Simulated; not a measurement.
Crystal: CdO2.

```
Cd O
1.0
     2.71467   -5.95232    0.00000
     2.71467    5.95232    0.00000
    -2.44315    0.00000    2.71491
Cd O
2 4
Direct
  0.11661 0.82320 0.93899
  0.82320 0.11661 0.93899
  0.22258 0.69969 0.42349
  0.69969 0.22258 0.42349
  0.66833 0.66833 0.82474
  0.04660 0.04660 0.63029
```

The cell comes from a database or a generator and needn't be the stable form of this composition.

- Program: an electronic-structure code
- Task: single point
- Functional: PBEsol
- Potentials or basis: built-in PAW
- Cutoff: 420 eV (not typed: the program's choice for these potentials)
- k mesh: 7 × 7 × 10
- Occupations: fermi-dirac, width 0.05 eV
- Spin: no spin polarisation

On this cell: pressure -8.7 GPa; largest force 1.923 eV/Å; band gap on the k mesh none (metal or under the smearing width).

The same run follows on a disturbed copy (atoms moved at random, drawn with an rms of 0.05 Å):

```
CELL_PARAMETERS angstrom
2.71467 -5.95232 0.00000
2.71467 5.95232 0.00000
-2.44315 0.00000 2.71491
ATOMIC_POSITIONS crystal
Cd 0.11506 0.82346 0.94512
Cd 0.81756 0.11239 0.94474
O 0.22665 0.69897 0.42333
O 0.68589 0.20779 0.40353
O 0.65571 0.66023 0.81072
O 0.03266 0.03073 0.63021
```

What changes?

The energy (extrapolated to zero smearing) moves by +11.3 meV/atom; pressure -8.5 GPa; largest force 1.633 eV/Å; band gap on the k mesh none (metal or under the smearing width).

Forces in eV/Å, atoms in the order of the input:
```
Cd  -0.247 -0.323 -0.021
Cd   0.291  0.225 -0.015
O   -0.195  0.253 -0.514
O    0.080 -0.027  0.048
O    0.206 -0.244  1.601
O   -0.135  0.117 -1.099
```

Stress tensor (GPa, compression positive):
```
 -6.50  -0.06  -1.59
 -0.06  -7.43   0.02
 -1.59   0.02 -11.65
```

Caveats: the PAW data sets come from PBE, with cores solved anew for the run's functional, which leaves a small shift of forces and pressure; forces of over 1 eV/Å show positions far from the minimum, so gaps and moduli don't describe the material at rest (some runs).

Of two timed runs behind this (PBEsol single point; inputs of 6 atoms), the shorter needed 39 s of wall time and the longer 67 s, on one thread of Intel Xeon at 2.3 GHz. Launch command: `dft run input.yaml --threads 1 --pin off --max-ram 3584MiB --backend cpu --events-out ev --progress --plain --runs-dir out`. The hosts were shared, and the program was a development build.
